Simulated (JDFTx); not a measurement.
**BiO under changes of volume**

One of the cells (21.630 Å³/atom); the others are scaled copies at fixed shape and fractional positions:

```xyz
2
Lattice="1.9999 1.1546 3.1223 -1.9999 1.1546 3.1223 0.0000 -2.3093 3.1223" Properties=species:S:1:pos:R:3 pbc="T T T"
Bi    0.0000    0.0000    0.0681
O     0.0000    0.0000    2.5078
```

The cell comes from a database or a generator and needn't be the stable form of this composition.

| Item | Value |
| --- | --- |
| Program | JDFTx 1.7.0 (patched build) |
| Functional | PBEsol |
| Potentials or basis | PseudoDojo-SR-PBEsol-0.4.1-standard with smoothed tails |
| Cutoff | 1143 eV |
| Density cutoff | 9143 eV |
| k mesh | 8 × 8 × 8 |
| Occupations | fermi-dirac, width 0.05 eV |
| Spin | no spin polarisation |

```tsv
volume (Å³/atom)	energy over the lowest point (meV/atom)	pressure (GPa)	largest force (eV/Å)
20.332	4.83	2.8	0.007
20.765	0.00	0.8	0.017
21.197	0.29	-1.0	0.027
21.630	5.17	-2.6	0.035
22.063	?	?	?
22.495	26.76	-5.3	0.051
22.928	42.65	-6.4	0.058
```

Q: What does the run at 22.063 Å³/atom give?

A: Energy over the lowest point 14.14 meV/atom; pressure -4.0 GPa; largest force 0.043 eV/Å.

Worked out: A Birch-Murnaghan fit of order 3 (a polynomial in V^(-2/3)) to the other rows has its minimum at 20.95 Å³/atom with B0 = V·E''(V) = 88 GPa and B' = 4.5 at fixed shape and positions, which overstates the stiffness. It gives 14.15 meV/atom at 22.063 Å³/atom, against the run's 14.14, and -dE/dV = -4.0 GPa, against -4.0.

Energies are extrapolated to zero smearing.

Caveats: an odd number of electrons without spin polarisation forces a metal; a magnetic or distorted state may lie lower.

Run times: 7 timed runs behind this (PBEsol equation of state; inputs of 2 atoms) took 98 s to 1.7 min of wall time each (median 1.7 min), on one thread of Intel Xeon 6975P-C (Granite Rapids). Launch command: `jdftx -c 1 -i BiO.in -o BiO.out`. The hosts were shared with other jobs, which can slow a run.
